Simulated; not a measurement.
**P: the effect of functional**

P, a slab with vacuum:

```
P
1.0
     3.26169    0.00000    0.00000
     0.00000   34.62308    0.00000
     0.00000    0.00000    4.60100
P
4
Direct
  0.50000 0.97026 0.90785
  0.50000 0.02974 0.09215
  0.00000 0.02974 0.40785
  0.00000 0.97026 0.59215
```

The cell isn't the ideal one: volume scaled by 0.98.

Alike in all runs:

- Program: an electronic-structure code
- Task: single point
- Potentials or basis: all-electron LAPW, scalar-relativistic
- Basis error allowed: 0.002 eV/atom
- k mesh: 8 × 1 × 6
- Occupations: fermi-dirac, width 0.05 eV
- Spin: no spin polarisation

```tsv
functional	cutoff	gap on the mesh (eV)	largest force (eV/Å)
LDA	229 eV (chosen from the basis error)	0.84	0.30
PBEsol	228 eV (chosen from the basis error)	?	?
r2SCAN	228 eV (chosen from the basis error)	1.09	0.28
```

What does the run with functional PBEsol give?

gap on the mesh 0.88 eV; largest force 0.43 eV/Å.

A k mesh can miss the band edges.

Wall time of the runs with 4 atoms in the input: LDA single point, 13 s; PBEsol single point, 20 s; r2SCAN single point, 22 s. They ran on 2 threads of Intel Xeon 6975P-C (Granite Rapids). This isn't a like-for-like benchmark. The hosts were shared with other jobs. The program was a development build.
